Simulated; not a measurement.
CaAgP (P-62m), work and stress of cleavage

These are results of DFT PBEsol, scalar-relativistic, plane waves, PAW, not measurements. The runs took a 420 eV cutoff, a Γ-centred 5×8×3 mesh and Gaussian smearing (0.03 eV). No spin polarisation. Energies are free energies at this smearing, counted from the undisturbed cell; pressure is positive in compression.

The starting cell (relaxed at this level; it needn't be the usual structure):

```
Ca Ag P
1.0
     3.46121   -5.99499    0.00000
     0.00000    0.00000   -4.14641
    10.38363    5.99499    0.00000
Ca Ag P
6 6 6
Direct
  0.29361 0.50000 0.23076
  0.79361 0.50000 0.73076
  0.79361 0.50000 0.14354
  0.29361 0.50000 0.64354
  0.41278 0.50000 0.93715
  0.91278 0.50000 0.43715
  0.12572 0.00000 0.06287
  0.62572 0.00000 0.56287
  0.62572 0.00000 0.31143
  0.12572 0.00000 0.81143
  0.74857 0.00000 0.93715
  0.24857 0.00000 0.43715
  0.50000 0.00000 0.10382
  0.00000 0.00000 0.60382
  0.00000 0.00000 0.27048
  0.50000 0.00000 0.77048
  0.00000 0.50000 0.93715
  0.50000 0.50000 0.43715
```

The cut lies on the cell's a–b face, a (1 0 0) plane (indices in the standard cell, whose axes needn't be the Cartesian ones shown) of area 28.70 Å², between layers 1.51 Å apart. Vector c is lengthened by d along the normal with the atoms' Cartesian places fixed: one unrelaxed cut a cell. The traction is positive where the two halves pull on each other.

```csv
d (Å),energy (J/m²),traction (GPa)
-0.30,0.32,-24.4
0.00,0.00,0.0
0.25,0.14,9.8
0.50,0.44,13.9
1.00,1.16,13.6
1.50,1.74,9.6
2.00,2.13,5.8
3.00,2.46,1.6
4.50,2.57,0.2
6.00,2.58,0.0
```

Q: What are the work of separation and the cleavage stress, and do they fit the universal binding curve?

A: The energy levels off near W ≈ 2.58 J/m² (the traction is down to 0.0 GPa), the energy of the two unrelaxed faces, 1.29 J/m² each on average. The largest sampled traction is 13.9 GPa at d = 0.50 Å, and a parabola through it and its two neighbours peaks at σ_max ≈ 15.1 GPa, d ≈ 0.74 Å. The curve E = W[1 − (1 + d/ℓ)exp(−d/ℓ)] peaks in traction at d = ℓ with σ_max = W/(eℓ); with 1 J/m² per Å = 10 GPa this W and σ_max give ℓ = 0.63 Å. A parabola through that curve at the same three d peaks at 0.69 Å, against 0.74 Å here, a fair fit. The cut parts unlike faces (Ag/Ca/P and Ag); in an ionic crystal that makes them polar, and the energy then depends on the thickness of the slab. The opened faces are metallic here, and spin polarisation, left out, could lower W. Real crystals break at far lower stress, because cracks concentrate it, and on the plane of lowest W, which needn't be this one.

The cut is rigid; relaxing the faces lowers these energies and usually the stresses.

The gap closes along the scan, which can put kinks into the curve.

Cost: 10 runs of about 23 core-minutes in all, on Intel Xeon 6975P-C (Granite Rapids) (shared hosts).